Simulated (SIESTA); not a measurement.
The system is ThSb.

```xyz
2
Lattice="0.0000 3.1590 3.1590 3.1590 0.0000 3.1590 3.1590 3.1590 0.0000" Properties=species:S:1:pos:R:3 pbc="T T T"
Th    0.0000    0.0000    0.0000
Sb    3.1590    3.1590    3.1590
```

```yaml
Program: SIESTA 5.4.2
Task: relaxation of cell and atoms
Functional: PBE
Potentials_or_basis: PseudoDojo 0.4 standard with unnamed-code NC actinides (PBE files)
Basis: DZP (energy shift 0.003 Ry; two zetas on semicore shells)
Grid_cutoff: 800 Ry
Energy_shift: 0.003 Ry
k_mesh: 5 × 5 × 5
Occupations: fermi-dirac, width 0.05 eV
Spin: no spin polarisation
```

At the start: pressure 7.1 GPa; volume 31.52 Å³/atom.

Q: Where does the relaxation end?

A: Over 4 steps the energy falls by 55.1 meV/atom and the volume is 34.12 Å³/atom (+8.2 %); space group Fm-3m (No. 225, to 0.05 Å).

Step by step:
```csv
step,energy change (eV),largest force (eV/Å),pressure (GPa),volume (Å³)
1,0.0000,0.0000,7.14,63.05
2,-0.0191,0.0000,6.50,63.49
3,-0.1102,0.0000,-0.23,68.47
4,-0.1102,0.0000,0.04,68.24
```

Final structure:
```cif
data_structure
_symmetry_space_group_name_H-M 'P 1'
_symmetry_Int_Tables_number 1
_cell_length_a 4.5870
_cell_length_b 4.5870
_cell_length_c 4.5870
_cell_angle_alpha 59.998
_cell_angle_beta 59.998
_cell_angle_gamma 59.998
_cell_volume 68.24
loop_
_atom_site_label
_atom_site_type_symbol
_atom_site_fract_x
_atom_site_fract_y
_atom_site_fract_z
_atom_site_occupancy
Th1 Th 0.00000 0.00000 0.00000 1
Sb1 Sb 0.50000 0.50000 0.50000 1
```

Caveat: short orbitals over semicore shells can move pressures by several GPa; the basis of atomic orbitals isn't converged, which shifts pressures, moduli and gaps.

A run of the PBE cell relaxation behind this (2 atoms in its input) needed 4.1 min of wall time on one thread of Arm Neoverse V2. Command: `siesta ThSb.fdf > ThSb.out 2>&1`. The host was shared with other jobs, which can slow a run.
